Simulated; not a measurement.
MgCdTe2 (R3m) from a database structure, relaxed with r2SCAN in a plane-wave code. Space group R3m (No. 160), trigonal; conventional cell a = 4.610 Å, c = 22.501 Å, 34.51 Å³ an atom. Mg is surrounded by 4 Te at 2.80 Å; Cd is surrounded by 4 Te at 2.84 Å; Te is surrounded by 3 Mg at 2.80 Å and 1 Cd at 2.84 Å; Te is surrounded by 1 Mg at 2.80 Å and 3 Cd at 2.84 Å.

The axes x, y and z are those of this cell:
```
Mg Cd Te
1.0
     2.30511    1.33086    7.50037
    -2.30511    1.33086    7.50037
     0.00000   -2.66171    7.50037
Mg Cd Te
1 1 2
Cartesian
  0.0000 0.0000 11.2693
  0.0000 0.0000 22.4898
  0.0000 0.0000 19.6503
  0.0000 0.0000 8.4686
```

Unstrained: PBE gives a direct gap of 1.314 eV at Γ. r2SCAN gives a direct gap of 1.837 eV at Γ. With HSE06 the gap is 2.170 eV and direct, at Γ. Meshes: PBE 6×6×6, r2SCAN 6×6×6, HSE06 4×4×4. Strains are changes of length per length, and xy shears are angles. After each strain the atoms were relaxed again with r2SCAN within the symmetry that the strain leaves, so tilts or polar shifts that break it weren't tested; points keep the names that they have in the unstrained zone. No spin polarisation and no zero-point or thermal motion.

(1) Estimate what xy shear, engineering strain (angle) +2.16 % does to the gap.

(2) Estimate what uniaxial -4.06 % along x, other directions held does to the gap.

(3) For epitaxial +3.45 % in the xy plane, how far does the free direction move, and what happens to the gap?

(4) Estimate what uniaxial +5.6 % along y, other directions held does to the gap.

(5) Order the strained cells by their HSE06 gap, smallest first.
A. xy shear, engineering strain (angle) +2.16 %
B. uniaxial +5.6 % along y, other directions held
C. uniaxial -4.06 % along x, other directions held
D. epitaxial +3.45 % in the xy plane

## Answers

(1) PBE: the gap goes from 1.314 to 1.260 eV (-0.054 eV); with r2SCAN the top three valence levels at Γ, grouped 2+1 from the top over 84 meV, become 1+1+1 over 139 meV. r2SCAN: the gap goes from 1.837 to 1.781 eV (-0.056 eV). HSE06: the gap goes from 2.170 to 2.113 eV (-0.057 eV). The r2SCAN energy rises by 0.8 meV an atom.

(2) PBE: the gap goes from 1.314 to 1.298 eV (-0.016 eV). r2SCAN: the gap goes from 1.837 to 1.828 eV (-0.009 eV). HSE06: the gap goes from 2.170 to 2.159 eV (-0.011 eV). The r2SCAN energy rises by 11.3 meV an atom.

(3) The normal strain at zero normal stress is -2.65 %, 0.77 of the in-plane strain with the sign turned. PBE: the gap goes from 1.314 to 0.973 eV (-0.341 eV); with r2SCAN the top three valence levels at Γ, grouped 2+1 from the top over 84 meV, become 1+2 over 210 meV. r2SCAN: the gap goes from 1.837 to 1.456 eV (-0.381 eV). HSE06: the gap goes from 2.170 to 1.792 eV (-0.378 eV).

(4) PBE: the gap goes from 1.314 to 1.012 eV (-0.302 eV). r2SCAN: the gap goes from 1.837 to 1.507 eV (-0.330 eV). HSE06: the gap goes from 2.170 to 1.834 eV (-0.336 eV). The r2SCAN energy rises by 19.8 meV an atom.

(5) D (1.79 eV), B (1.83 eV), A (2.11 eV), C (2.16 eV).

No spin-orbit coupling is included; it can move band edges with weight on the heavy atoms by tenths of an eV.

The splittings at Γ are without spin-orbit coupling, which regroups them where it is of like size or larger.

Wall times with 4 atoms in the input: PBE single point (5 runs), 4.6 to 14 s each; r2SCAN single point (5 runs), 8.5 to 25 s each; HSE06 single point (5 runs), 87 s to 2.7 min each. They ran on 4 threads of Arm Neoverse V2. Launch command: `dft run input.yaml --threads 4 --pin off --max-ram 4608MiB --backend cpu --events-out ev --progress --plain --runs-dir out`. This isn't a like-for-like benchmark. The hosts were shared, so the times are rough. The program was a development build.
